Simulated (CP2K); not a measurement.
The system is SnS.

```
Sn S
1.0
     4.10122    0.00000    0.00000
     2.05061    3.55176    0.00000
     2.05061    1.18392    3.34863
Sn S
1 1
Direct
  0.50000 0.50000 0.50000
  0.00000 0.00000 0.00000
```

Measurements of this composition are mostly on another form, of space group No. 62.

Base run:

| Property | Result |
| --- | --- |
| Program | CP2K 2026.2 |
| Functional | PBE |
| Potentials or basis | GTH_POTENTIALS Sn GTH-PBE-q4, S GTH-BLYP-q6; DZVP-MOLOPT-SR-GTH basis |
| Density cutoff | 6123 eV |
| k mesh | 8 × 8 × 8 |
| Occupations | fermi-dirac, width 0.05 eV |
| Spin | no spin polarisation |

Its results: band gap on the k mesh 0.63 eV, direct; pressure 2.3 GPa.

Task: The run is repeated on the same cell with these changes: potentials or basis from GTH_POTENTIALS Sn GTH-PBE-q4, S GTH-BLYP-q6; DZVP-MOLOPT-SR-GTH basis to POTENTIAL_UZH Sn GTH-PBE0-q4, S GTH-PBE0-q6; DZVP-MOLOPT-SR-GTH basis; potentials from Sn GTH-PBE-q4 of GTH_POTENTIALS, S GTH-BLYP-q6 of GTH_POTENTIALS to Sn GTH-PBE0-q4 of POTENTIAL_UZH, S GTH-PBE0-q6 of POTENTIAL_UZH. What comes out?

Result: Band gap on the k mesh 0.63 eV, direct; pressure 1.4 GPa.

Caveats: spin-orbit coupling is left out, which moves the levels of the heavy elements; the basis of atomic orbitals isn't converged, which shifts pressures, moduli and gaps; the potentials were made for another functional, which shifts forces and pressure (some runs).

A k mesh can miss the band edges.

Two timed runs behind this (PBE single point; inputs of 2 atoms) took 20 s of wall time each, on one thread of Arm Neoverse V1. Launch command: `OMP_NUM_THREADS=1 cp2k.psmp -i sns_scf.inp -o sns_scf.out`. The hosts were shared with other jobs.
